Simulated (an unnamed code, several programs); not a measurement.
A 12-atom cell of CaZnF4 started from a crystallographic database, relaxed with PBE in the unnamed code (plane waves, PAW): the symmetry is I4_1/a (No. 88, tetragonal); conventional cell a = 5.345 Å, c = 11.231 Å, 13.37 Å³ an atom. Ca is surrounded by 8 F at 2.35–2.42 Å; Zn is surrounded by 4 F at 1.95 Å; F is surrounded by 1 Zn at 1.95 Å and 2 Ca at 2.35–2.42 Å. The cell was then scaled with its shape and fractional coordinates held, which makes it stiffer than a relaxed compression. Spin-unpolarised throughout; all numbers are computed.

```
V (Å³/atom)  E (meV/atom)
     12.566         14.19
     13.368          0.00
     13.769          3.01
     14.170         11.41
```

**Question.** Pass a cubic E = c₀ + c₁u + c₂u² + c₃u³, with u = V − 13.468 Å³, through these points.

**Answer.** c₀ = 0.19, c₁ = +3.848, c₂ = 19.117, c₃ = -2.6106 (meV and Å³).

**Question.** Where is the minimum, and what bulk modulus follows?

**Answer.** dE/du = 0 at u = -0.099, so V₀ = 13.37 Å³. B = V₀ d²E/dV² = 13.37 × (2c₂ + 6c₃u) = 13.37 × 39.779 = 532 meV/Å³, and 1 meV/Å³ is 0.16022 GPa: 85 GPa. A third-order Birch-Murnaghan fit to all five points gives 13.37 Å³ and 84 GPa.

**Question.** Predict the energy and the pressure at the withheld volume, 12.967 Å³.

**Answer.** With u = -0.501: E ≈ 3.39 meV and P = −dE/dV ≈ +2.77 GPa. The run gives 3.34 meV and, from its stress, +2.75 GPa.

Timing: 5 of the runs behind this (PBE single point; inputs of 12 atoms) needed 9.5 to 11 s of wall time each (median 9.8 s), on 2 threads of Arm Neoverse V1. Launch command: `dft run input.yaml --threads 2 --pin off --max-ram 3686MiB --backend cpu --events-out ev --progress --plain --runs-dir out`. The hosts were shared, so the times are rough. The unnamed code was a development build.
